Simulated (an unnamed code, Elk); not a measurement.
# Core levels of CeMg

```
Ce Mg
1.0
     3.89800    0.00000    0.00000
     0.00000    3.89800    0.00000
     0.00000    0.00000    3.89800
Ce Mg
1 1
Direct
  0.50000 0.50000 0.50000
  0.00000 0.00000 0.00000
```

Atom numbers follow the list: Ce1, Mg2.

The cell is COD entry 9008818, as deposited and not checked against the literature; nothing was relaxed.

Semilocal functionals without a Hubbard term describe localised f shells poorly; where the shell is localised, the real material differs.

Runs of this kind can end on a higher state of the open shell or of the magnetic order, so this needn't be the ground state of the method.

Method: Elk 11.2.3 with local patches, DFT, PBE, all-electron APW+lo, Dirac cores, scalar-relativistic bands.

Sampling and basis: a Γ-centred 8×8×8 k mesh, Fermi–Dirac smearing of 0.0544 eV, R·Kmax = 8 on the mean sphere radius, lmax = 10, spin-polarised from start moments Ce1 up, ending with a cell moment of 0.85 μB; local orbitals for empty d or f shells were added to the species files; the unnamed code's LAPW agrees with Elk's plain run of this crystal in finding no gap and within 0.2 μB a magnetic atom in the moment (where the two part, Elk's levels and gaps are left out).

Levels are Kohn–Sham eigenvalues in eV below the Fermi level. Cores are solved by the Dirac equation on point nuclei, without Breit or QED terms; the bands are scalar-relativistic. These are initial-state values: measured binding energies are usually larger (except deep s levels of the heaviest atoms), while splittings and shifts carry over better.

Ce1 (sphere radius 2.80 bohr, 55.64 e inside): 1s 40230.4, 2s 6433.8, 2p1/2 6073.8, 2p3/2 5627.2, 3s 1380.83, 3p1/2 1228.46, 3p3/2 1140.69, 3d3/2 874.43, 3d5/2 855.58, 4s 274.70, 4p1/2 218.11, 4p3/2 199.26, 4d3/2 106.39, 4d5/2 103.08

(1) List the core levels of Mg2.

## Answers

(1) 1s 1255.00.

Wall time of the runs with 2 atoms in the input: unnamed code, 3.7 min on one thread of Arm Neoverse V1. The times give a sense of scale. The hosts were shared, so the times are rough. The unnamed code was a development build.
